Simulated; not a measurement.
## MgSe (F-43m)

The calculation used an electronic-structure code, DFT PBE, scalar-relativistic, plane waves, PAW.

Plane waves to 420 eV, a k mesh through Γ of 8×8×8 on the computed 2-atom cell and Gaussian smearing (0.02 eV); no spin polarisation.

The structure is relaxed at this level of theory with its symmetry kept. This zinc-blende form isn't the usual stable structure of the compound.

```cif
data_structure
_symmetry_space_group_name_H-M 'F-43m'
_symmetry_Int_Tables_number 216
_cell_length_a 5.9950
_cell_length_b 5.9950
_cell_length_c 5.9950
_cell_angle_alpha 90.000
_cell_angle_beta 90.000
_cell_angle_gamma 90.000
_cell_volume 215.46
loop_
_atom_site_label
_atom_site_type_symbol
_atom_site_symmetry_multiplicity
_atom_site_Wyckoff_symbol
_atom_site_fract_x
_atom_site_fract_y
_atom_site_fract_z
_atom_site_occupancy
Mg1 Mg 4 a 0.00000 0.00000 0.00000 1
Se1 Se 4 d 0.25000 0.25000 0.75000 1
```

```json
{
 "Space group": "F-43m (No. 216)",
 "Volume per atom": "26.93 Å³",
 "Formation energy from the elements' standard states (uncorrected)": "-1.256 eV/atom",
 "Kohn–Sham band gap": "2.54 eV, direct at Γ",
 "Löwdin character of the top 1 eV of the valence band": "Se 4p 97 %",
 "Löwdin character of the lowest 1 eV of the conduction band": "Mg 3s 56 %, Se 4s 19 %, Se 4p 11 %, unprojected 13 %",
 "Electron masses at the edge by Cartesian direction of the standard setting (m_e; degenerate bands sorted by energy; no spin-orbit coupling)": "x: 0.19; y: 0.19; z: 0.19",
 "Hole masses at the edge by Cartesian direction of the standard setting (m_e; degenerate bands sorted by energy; no spin-orbit coupling)": "x: 1.2, 1.2, 0.23; y: 1.2, 1.2, 0.23; z: 1.2, 1.2, 0.23",
 "Bulk modulus": "45 GPa",
 "Its pressure derivative": "4.1",
 "Electronic dielectric constant xx, yy, zz of the standard setting (independent particles)": "5.1, 5.1, 5.1",
 "Bader charges (e)": "Mg (1 in the cell) 1.60, Se (1 in the cell) -1.60"
}
```

Time and hardware: 14 of the runs behind this (inputs of 2 to 3 atoms) needed 1.4 to 20 s of wall time each (median 2.3 s), on one thread of Arm Neoverse N1 or Intel Xeon Platinum 8488C (Sapphire Rapids), where recorded. For example: PBE single point (8 runs), 1.4 to 19 s each; PBE cell relaxation, 19 s. Launch command of the longest: `dft run input.yaml --threads 1 --pin off --max-ram 2560MiB --backend cpu --events-out ev --progress --plain --runs-dir out`. Each time covers all that its run computed. Some hosts were shared with other jobs. The program was a development build.
